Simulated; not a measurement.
Runs of the program on YSi. Symmetry: Cmcm, No. 63, orthorhombic system. Conventional cell: a = 4.287 Å, b = 10.568 Å, c = 3.834 Å, α = 90.00°, β = 90.00°, γ = 90.00°. Y (site symmetry m2m) has 7 Si at 2.96 to 3.13 Å as nearest neighbours. Si (site symmetry m2m) has 2 Si at 2.49 Å as nearest neighbours. The cell is a database's computed one.

```tsv
task	level	U	cell	k mesh	hubbard projectors	double counting	gap on the mesh (eV)	pressure (GPa)	relaxed volume (Å³/atom)	largest force (eV/Å)
relaxation of cell and atoms	PBEsol+U	Y d U = 8 eV	relaxed	7 × 7 × 7	ortho-atomic (the default)	fll (the default)	-	0.0	26.44	0.01
relaxation of cell and atoms	BLYP+D3(BJ)	-	relaxed	7 × 7 × 7	-	-	none	0.0	(a)	-
relaxation of cell and atoms	PBE+D3(BJ)	-	relaxed	7 × 7 × 7	-	-	-	0.0	21.00	-
single point	PBE	-	as given	5 × 5 × 5	-	-	none	0.0	-	0.05
phonons	LDA	-	as given	6 × 6 × 6	-	-	none	-	-	-
```

Alike in all rows: potentials or basis built-in PAW; no spin polarisation; cutoff (eV) 420; smearing fermi-dirac 0.05 eV.

Estimate the missing entries.

(a) 20.82.

Caveats: the plane-wave basis is chosen anew once the cell has moved, so the energies of steps on either side of that aren't comparable (some runs); the PAW data sets come from PBE, with cores solved anew for the run's functional, which leaves a small shift of forces and pressure (some runs); the volume moved by over 15 % (some runs); the U is typed as a test and isn't derived for this compound (some runs); pairwise dispersion overbinds metals, which lowers pressure and volume (some runs).

A k mesh can miss the band edges, and the runs leave out spin-orbit coupling on Y.

A gap of «none» marks a metal or a gap under the smearing width.

Wall times: PBE single point (4 atoms), 1.5 s; PBE+D3(BJ) cell relaxation (4 atoms), 19 s; BLYP+D3(BJ) cell relaxation (4 atoms), 22 s; LDA phonon run, 31 s; PBEsol+U cell relaxation (4 atoms), 50 s. They ran on 2 threads of Arm Neoverse V1. Launch command: `dft run input.yaml --threads 2 --pin off --max-ram 5120MiB --backend cpu --events-out ev --progress --plain --runs-dir out`. The times give a sense of scale, and aren't a controlled comparison. The hosts were shared, so the times are rough. The program was a development build.
